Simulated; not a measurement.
## Defects and dopants in YbCdCu4

Calculated with a plane-wave PAW code (scalar-relativistic, PAW set soft_2), not measured. The host crystal, relaxed (Kohn–Sham gap 0.00 eV):

```cif
data_structure
_symmetry_space_group_name_H-M 'P 1'
_symmetry_Int_Tables_number 1
_cell_length_a 5.1137
_cell_length_b 5.1137
_cell_length_c 5.1137
_cell_angle_alpha 60.000
_cell_angle_beta 60.000
_cell_angle_gamma 60.000
_cell_volume 94.56
loop_
_atom_site_label
_atom_site_type_symbol
_atom_site_fract_x
_atom_site_fract_y
_atom_site_fract_z
_atom_site_occupancy
Yb1 Yb 0.25000 0.25000 0.25000 1
Cd1 Cd 0.00000 0.00000 0.00000 1
Cu1 Cu 0.62559 0.12323 0.62559 1
Cu2 Cu 0.62559 0.62559 0.12323 1
Cu3 Cu 0.62559 0.62559 0.62559 1
Cu4 Cu 0.12323 0.62559 0.62559 1
```

Atoms are relaxed in small periodic supercells at the host's cell. Formation energies are those of the neutral defect, with atoms from and to the elements' standard states and no corrections; they are left out where an element with a U changes, an open 4f shell is known to end too high at times, atoms moved far or the cell holds a carrier in a band. Distances are those to the atoms of the nearest element, out to 1.25 times the shortest (mean and range); atoms of other elements can lie among them. They are left out where the atom moved off its site or the cell is too small to hold the shell. Moments under 0.05 μB aren't shown.

| defect | method | host atoms | formation energy (eV) | nearest element, host → defect (Å) |
| --- | --- | --- | --- | --- |
| Yb on a Cu site + Cu on a Yb site | PBE | 24 | ? | ? |
| Ca on a Cd site | PBE | 24 | 0.32 | 12 Cu: 3.00 → 3.01 |
| Sr on a Yb site | PBE | 24 | 0.85 | 12 Cu: 3.00 → 3.06 |

**Question.** What does the calculation give for the withheld row?

**Answer.** formation energy (eV): 2.63; nearest element, host → defect (Å): 6 Cu: 2.56 (2.54 to 2.57) → 2.69 (2.67 to 2.70).

Among the PBE rows the formation energy rises in the order Ca on a Cd site (0.32), Sr on a Yb site (0.85), Yb on a Cu site + Cu on a Yb site (2.63).

Caveats: 4f shell without a U, which puts 4f levels too near the Fermi level; one start alone; small cells.

Wall-clock times, where recorded: PBE single point (3 runs, 24 atoms), 5 to 14 s each; PBE cell relaxation (3 runs, 6 atoms), 6.2 to 22 s each; PBE relaxation (3 runs, 24 atoms), 65 s to 5.4 min each. They ran on 8 threads of various AMD EPYC, Arm Neoverse and Intel Xeon processors. Launch command: `dft run input.yaml --threads 8 --pin off --max-ram 14336MiB --backend cpu --events-out ev --progress --plain --runs-dir out`. Each time covers all that its run computed. The machines were shared, so the times are rough. The program was a development build.
